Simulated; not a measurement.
# Te2Pd (Merenskyite) (P-3m1): settings compared

Aim: see how the results for Te2Pd (Merenskyite) move with the level of theory and the settings. Levels: PBE, r2SCAN. Tasks: phonons, band structure.

Program: an electronic-structure code. These are calculated values, not measurements. Logs are shortened: lines on timing, memory, paths and dates and some standing lists are left out, and cuts for length are marked.

### Step 1. The structure

It takes space group P-3m1 (No. 164, trigonal). The conventional cell has a = 4.037 Å, b = 4.037 Å, c = 5.126 Å, α = 90.00°, β = 90.00°, γ = 120.00°. Te (site symmetry 3m) is surrounded by 3 Pd at 2.66 Å. Pd (site symmetry -3m) is surrounded by 6 Te at 2.66 Å.

### Step 2. Phonons, PBE

input.yaml

```yaml
crystal:
  lattice:
    - [4.0365, 0.0, 0.0]
    - [-2.01825, 3.4957115424, 0.0]
    - [0.0, 0.0, 5.1262]
  atoms:
    - { symbol: Te, position: [0.6666666667, 0.3333333333, 0.75] }
    - { symbol: Te, position: [0.3333333333, 0.6666666667, 0.25] }
    - { symbol: Pd, position: [0.0, 0.0, 0.0] }
hamiltonian:
  xc: pbe
  pseudopotentials: { kind: paw }
kpoints:
  mp_grid: { grid: [6, 6, 4] }
scf:
  occupations: { method: fermi_dirac, width: 0.05 }
phonons:
  method: dfpt
```

Potentials or basis: built-in PAW.

Run with:

```sh
$ dft run input.yaml --threads 2 --pin off --max-ram 5632MiB --backend cpu --events-out ev --progress --plain --runs-dir out
```

The program printed:

```text
Warning: RAYON_NUM_THREADS=2 ignored (pool sized by the plan → 2); use --threads N
Engine: dft, x86_64-unknown-linux-gnu
Pseudopotentials: kind: paw
Pseudopotential: Te, paw, valence charge 16, recommended cutoff 420 eV (normal), Te.paw
Pseudopotential: Pd, paw, valence charge 18, recommended cutoff 420 eV (normal), Pd.paw
Functional definition: PBE
  parameter kappa = 0.804
  parameter beta = 0.06672455060314922
  exchange = pbe_x(kappa = kappa, mu = beta*pi^2/3)
  correlation = pbe_c(beta = beta)
Crystal: 3 atoms, lattice volume = 72.333 Å³
Basis set: ecut = 420 eV, 1409 PW (Γ), exchange–correlation on 54×54×72 points (8 copies of the dense FFT grid, shifted against one another)
Bands: 30, of which v1, the nominal top of the filled ones, is band 25 counted from 1 (24 counted from 0)
Symmetry: 12 space group operations
k-points: 47 of 144 (irreducible under 2 space group operations, time reversal used)
Non-local potential: Te, projectors of the file, l = 0: 2, l = 1: 2, l = 2: 2, l = 3: 2
Non-local potential: Pd, projectors of the file, l = 0: 2, l = 1: 2, l = 2: 2, l = 3: 1
PAW form: soft (Blöchl's): semilocal exchange-correlation on the pseudo side does not see the compensation charge
PAW one-centre angular grid: Te, 590 points (default); XC on 64 Gauss nodes
PAW one-centre angular grid: Pd, 590 points (default); XC on 64 Gauss nodes
Initial density: superposition of atomic densities (neutral atoms: chi_scale 0, normalization atom), corrected by the library's trained network
Initial wavefunctions: pseudopotential atomic-orbital guess
Functional: x = pbe(κ = 0.804, μ = 0.2195149727645171), c = pbe(β = 0.06672455060314922)
SCF iter   1: F=—  HF=-20933.622315 eV  |F-HF|=—  |Δ(HF+E_count)|=         —  Δρ=2.16e-3  dr2=4.46e-3  ethr=1.77e-3  ⟨swp⟩=6.5  Hψ=6185  notcnv=0
preconditioner: auto → LDOS  [metal: Δε(μ)=0.104 eV  Ē_g=9.006 eV  σ=0.050 eV  W_gap=0.47  n_scr=22 (ndim 8)  ℏωp=20.5 eV  f_vac=0.014  D(μ)=1.86/eV (n_scr^D=8)  β→1.0]
SCF iter   2: F=—  HF=-20933.623308 eV  |F-HF|=—  |Δ(HF+E_count)|=   9.92e-4  Δρ=5.31e-4  dr2=1.26e-4  ethr=8.92e-6  ⟨swp⟩=2.0  Hψ=2501  notcnv=0  defer=1
SCF iter   3: F=—  HF=-20933.623372 eV  |F-HF|=—  |Δ(HF+E_count)|=   6.41e-5  Δρ=3.78e-4  dr2=9.01e-5  ethr=2.52e-7  ⟨swp⟩=2.0  Hψ=2581  notcnv=0  defer=1
SCF iter   4: F=—  HF=-20933.623353 eV  |F-HF|=—  |Δ(HF+E_count)|=   1.91e-5  Δρ=4.75e-5  dr2=1.86e-6  ethr=1.80e-7  ⟨swp⟩=2.0  Hψ=2516  notcnv=0  defer=1
SCF iter   5: F=—  HF=-20933.623351 eV  |F-HF|=—  |Δ(HF+E_count)|=   2.16e-6  Δρ=1.88e-5  dr2=3.10e-7  ethr=3.72e-9  ⟨swp⟩=2.0  Hψ=2393  notcnv=0  defer=1
SCF iter   6: F=—  HF=-20933.623351 eV  |F-HF|=—  |Δ(HF+E_count)|=   4.47e-9  Δρ=5.84e-6  dr2=2.84e-8  ethr=6.20e-10  ⟨swp⟩=2.0  Hψ=2392  notcnv=0  defer=1
SCF iter   7: F=—  HF=-20933.623351 eV  |F-HF|=—  |Δ(HF+E_count)|=  6.18e-10  Δρ=1.38e-6  dr2=6.78e-10  ethr=5.69e-11  ⟨swp⟩=2.0  Hψ=2391  notcnv=0  defer=1
SCF iter   8: F=—  HF=-20933.623351 eV  |F-HF|=—  |Δ(HF+E_count)|=   1.28e-9  Δρ=2.63e-7  dr2=5.01e-11  ethr=1.36e-12  ⟨swp⟩=2.0  Hψ=1934  notcnv=0  defer=1
SCF iter   9: F=-20933.623351 eV  HF=-20933.623351 eV  |F-HF|=1.09e-11  |Δ(HF+E_count)|=  3.64e-12  Δρ=4.79e-8  dr2=1.28e-12  ethr=1.00e-12  ⟨swp⟩=7.0  Hψ=6532  notcnv=0
SCF 1 converged in 9 iterations: F = -20933.623351 eV  dr2 = 1.28e-12
DFPT response loops at Γ: preconditioner auto → Kerker (q_TF=auto, 2.565 Å⁻¹) (partly filled bands, converged f_vac=0.012); β = 1.00, the filter's whole step (`scf.mixing.beta` (0.50) is not read by the response loops under this deck's `scf.mixing.preconditioner`; to damp them name `kerker` or `kerker_dos`, under which they read `scf.mixing.beta`, and type it under 1.00, their step now; both keys bind the ground state too); Broyden in place of MSR1
SCF converged after 9 iterations
Free energy (F): -20933.623351 eV
Harris-Foulkes:  -20933.623351 eV  (|F-HF|=1.09e-11)
Internal energy: -20933.608740 eV  (E = F + TS)
E sigma→0 (E₀):  -20933.616045 eV
Entropy (-TS):   -0.014610 eV (-4.870 meV/atom)
Fermi energy:    13.238464 eV
--- Per-component energies (eV) ---
  E_band       = -680.080638
  E_kinetic    = 878.236080
  E_local      = -4850.816849  (includes V_loc(G=0)·N_el)
  E_nonlocal   = -404.151722
  E_hartree    = 2604.441922
  E_xc         = -419.263812
  E_vxc        = -422.699632  (∫ρ·V_xc dr)
  E_paw        = -13075.073114  (= ΣΔE_a)
  E_vpaw       = -1089.532229  (= ΣTr[D̂ρ^β])
  E_aug_tail   = -0.000127  (compensation charges beyond the density's cutoff)
  E_ewald      = -5666.981118
  E_smearing   = -0.014610  (= −TS)
  E_closure    = -0.000000  (closes the sum)
  Σ components = -20933.623351   (vs F -20933.623351, Δ=0.00e0)
--- Band table (eV; the first three rows and the last of 47) ---
  k-point 0: bands = ["-72.2426", "-38.0263", "-38.0263", "-37.8945", "-24.2560", "-24.2560", "-24.2518", "-24.2467", "-24.2310", "-24.2310", "-24.2192", "-24.2192", "-24.2165", "-24.2165", "-0.5682", "2.8476", "6.8956", "7.6855", "7.6855", "9.4777", "9.4777", "10.7487", "12.9459", "12.9459", "13.9939", "13.9939", "14.9171", "16.1462", "18.4023", "19.4645"]
  k-point 1: bands = ["-72.2426", "-38.0263", "-38.0263", "-37.8945", "-24.2530", "-24.2530", "-24.2510", "-24.2474", "-24.2360", "-24.2360", "-24.2191", "-24.2191", "-24.2145", "-24.2145", "-0.2812", "2.0324", "7.7277", "7.7277", "7.8955", "9.4622", "9.4622", "10.8545", "12.5632", "12.5632", "13.7170", "14.5349", "14.5349", "16.6739", "18.9717", "18.9717"]
  k-point 2: bands = ["-72.2426", "-38.0263", "-38.0263", "-37.8945", "-24.2494", "-24.2489", "-24.2454", "-24.2454", "-24.2451", "-24.2451", "-24.2191", "-24.2191", "-24.2131", "-24.2131", "0.2793", "1.0829", "7.7713", "7.7713", "8.9037", "9.4485", "9.4485", "11.2639", "12.2593", "12.2993", "12.2993", "15.0096", "15.0096", "17.7155", "18.5284", "18.5284"]
  k-point 46: bands = ["-72.2425", "-38.0287", "-38.0274", "-37.8943", "-24.2548", "-24.2519", "-24.2516", "-24.2421", "-24.2390", "-24.2342", "-24.2188", "-24.2159", "-24.2153", "-24.2127", "1.2284", "1.7868", "7.2646", "7.8167", "8.5596", "8.7840", "9.2329", "9.7337", "9.9976", "10.7965", "11.6350", "13.5783", "15.0509", "18.2797", "18.6897", "20.0775"]
--- Phonons (Γ-DFPT): 4 representative perturbations + reference, on 47 of 144 k-points (Σ response iterations 14) ---
  k mesh reduced under 2 symmetry operations, with k and −k counted as one. Each operation leaves every solved perturbation unchanged. A smaller set is not used because it would not reduce the number of displacements times k-points to solve
  ASR residual: 4.409e-4 → 0.000e0 eV/Å²; symmetrization residual: 5.109e-5 eV/Å²
  ASR residual per site (eV/Å²): 9.31e-5 9.31e-5 4.41e-4
  Γ frequencies (cm⁻¹): 0.00 0.00 0.00 91.69 91.69 153.93 182.63 206.30 206.30
  non-analytic LO–TO correction: not included (Born effective charges unavailable; polar crystals: no LO–TO splitting at Γ)
```

second_order_force_constants.tsv:

```text
# format = dft-second-order-force-constants/2
# a1_ang = 4.036500000013922e0 0e0 0e0
# a2_ang = -2.018250000006961e0 3.4957115423879435e0 0e0
[... 40 lines left out ...]
2	0	0	0	0	0	-5.876852339668924e0	1.8012509912957712e-22	-7.758830705785053e-16	1.801251011893806e-22	-5.876852339668924e0	-2.981526563468913e-22	-7.758830694363873e-16	-2.6874179012278363e-22	-4.605946349632589e0
2	1	0	0	0	1	-5.876852339668924e0	1.8012510145233424e-22	-7.758830853697268e-16	1.8012509939253074e-22	-5.876852339668923e0	-2.6433016018916755e-22	-7.758830865118447e-16	-2.9374102641327514e-22	-4.605946349632589e0
2	2	0	0	0	2	1.1753704679337847e1	-3.602502005819114e-22	1.551766155948232e-15	-3.6025020058191133e-22	1.1753704679337847e1	5.624828165360588e-22	1.551766155948232e-15	5.624828165360588e-22	9.211892699265178e0
```

It took 51 s on 2 threads of Intel Xeon at 2.50GHz (Skylake/Cascade Lake), shared host; peak memory 0.67 GiB.

What came out:

```
Free energy                   : -20933.6234 eV
Band gap on the k mesh        : none (metal or under the smearing width)
Highest phonon frequency at Γ : 206 cm⁻¹
```

Levels at points of the mesh, in eV from the Fermi level:
| k point | band 21 | band 22 | band 23 | band 24 | band 25 | band 26 | band 27 | band 28 | band 29 | band 30 |
| --- | --- | --- | --- | --- | --- | --- | --- | --- | --- | --- |
| (0.00, 0.00, 0.00) | -3.76 | -2.49 | -0.29 | -0.29 | 0.76 | 0.76 | 1.68 | 2.91 | 5.16 | 6.23 |
| (0.00, 0.00, -0.50) | -3.79 | -1.97 | -0.98 | -0.94 | -0.94 | 1.77 | 1.77 | 4.48 | 5.29 | 5.29 |
| (0.00, -0.50, 0.00) | -3.58 | -3.48 | -3.35 | -3.07 | -2.59 | 0.06 | 2.29 | 3.66 | 5.80 | 6.17 |
| (0.00, -0.50, -0.50) | -3.60 | -3.48 | -3.14 | -2.38 | -0.46 | 0.31 | 1.19 | 4.69 | 5.08 | 6.91 |
| (-0.50, 0.00, 0.00) | -3.58 | -3.48 | -3.35 | -3.07 | -2.59 | 0.06 | 2.29 | 3.66 | 5.80 | 6.17 |
| (-0.50, 0.00, -0.50) | -3.60 | -3.48 | -3.14 | -2.38 | -0.46 | 0.31 | 1.19 | 4.69 | 5.08 | 6.91 |

Phonon frequencies in cm⁻¹ (negative: imaginary):
| q point | frequencies |
| --- | --- |
| (0.000, 0.000, 0.000) | 0 0 0 92 92 154 183 206 206 |

Caveat: the cell's inner coordinates are idealised or old, which leaves forces on the atoms. Spin-orbit coupling is left out, which matters for the levels of Te.

### Step 3. Band structure, r2SCAN

input.yaml, as its differences from that of step 2:

```diff
@@ -10,9 +10,19 @@
 hamiltonian:
-  xc: pbe
+  xc: r2scan
   pseudopotentials: { kind: paw }
 kpoints:
-  mp_grid: { grid: [6, 6, 4] }
+  mp_grid: { grid: [8, 8, 5] }
+  band_path:
+    path:
+      - [[0.0, 0.0, 0.0], [0.5, 0.0, 0.0], [0.3333333333, 0.3333333333, 0.0], [0.0, 0.0, 0.0], [0.0, 0.0, 0.5], [0.5, 0.0, 0.5], [0.3333333333, 0.3333333333, 0.5], [0.0, 0.0, 0.5]]
+      - [[0.5, 0.0, 0.5], [0.5, 0.0, 0.0]]
+      - [[0.3333333333, 0.3333333333, 0.0], [0.3333333333, 0.3333333333, 0.5]]
+    npoints: 14
 scf:
   occupations: { method: fermi_dirac, width: 0.05 }
-phonons:
-  method: dfpt
+  n_extra_bands: 7
+output:
+  forces: true
+  stress: true
+  eigenvalues: true
+  fatbands: false
```

Potentials or basis: built-in PAW.

Run with:

```sh
$ dft run input.yaml --threads 2 --pin off --max-ram 5632MiB --backend cpu --events-out ev --progress --plain --runs-dir out
```

Run time: 30 s. Hardware: 2 threads of Intel Xeon at 2.50GHz (Skylake/Cascade Lake), shared host; peak memory 0.58 GiB.

The run converged. Its results:

```
Free energy            : -20976.3099 eV
Pressure               : 5.7 GPa
Largest force          : 0.837 eV/Å
Band gap on the k mesh : none (metal or under the smearing width)
```

Forces in eV/Å, atoms in the order of the input:
```
Te   0.000  0.000 -0.837
Te   0.000  0.000  0.837
Pd   0.000  0.000  0.000
```

Stress tensor (GPa, compression positive):
```
5.80 0.00 0.00
0.00 5.80 0.00
0.00 0.00 5.52
```

Levels at the corners of the path, in eV from the Fermi level:
```tsv
point	band 21	band 22	band 23	band 24	band 25	band 26	band 27	band 28	band 29	band 30
Γ	-3.96	-2.64	-0.32	-0.32	0.79	0.79	1.81	3.35	5.81	6.65
M	-3.73	-3.67	-3.51	-3.16	-2.66	0.12	2.40	3.99	6.33	6.54
K	-4.45	-3.85	-2.06	-2.06	-1.78	-0.36	-0.36	4.16	7.02	8.06
Γ	-3.96	-2.64	-0.32	-0.32	0.79	0.79	1.81	3.35	5.81	6.65
A	-3.99	-1.96	-1.02	-1.02	-0.92	1.85	1.85	4.92	5.64	5.64
L	-3.80	-3.68	-3.30	-2.50	-0.43	0.34	1.33	5.13	5.48	7.40
H	-4.15	-3.92	-3.72	-2.99	-2.99	2.48	2.48	7.54	7.76	7.76
A	-3.99	-1.96	-1.02	-1.02	-0.92	1.85	1.85	4.92	5.64	5.64
L	-3.80	-3.68	-3.30	-2.50	-0.43	0.34	1.33	5.13	5.48	7.40
M	-3.73	-3.67	-3.51	-3.16	-2.66	0.12	2.40	3.99	6.33	6.54
K	-4.45	-3.85	-2.06	-2.06	-1.78	-0.36	-0.36	4.16	7.02	8.06
H	-4.15	-3.92	-3.72	-2.99	-2.99	2.48	2.48	7.54	7.76	7.76
```

Caveat: spin-orbit coupling is left out, which moves the levels of the heavy elements; the cell's inner coordinates are idealised or old, which leaves forces on the atoms; the PAW data sets come from PBE, with cores solved anew for the run's functional, which leaves a small shift of forces and pressure.
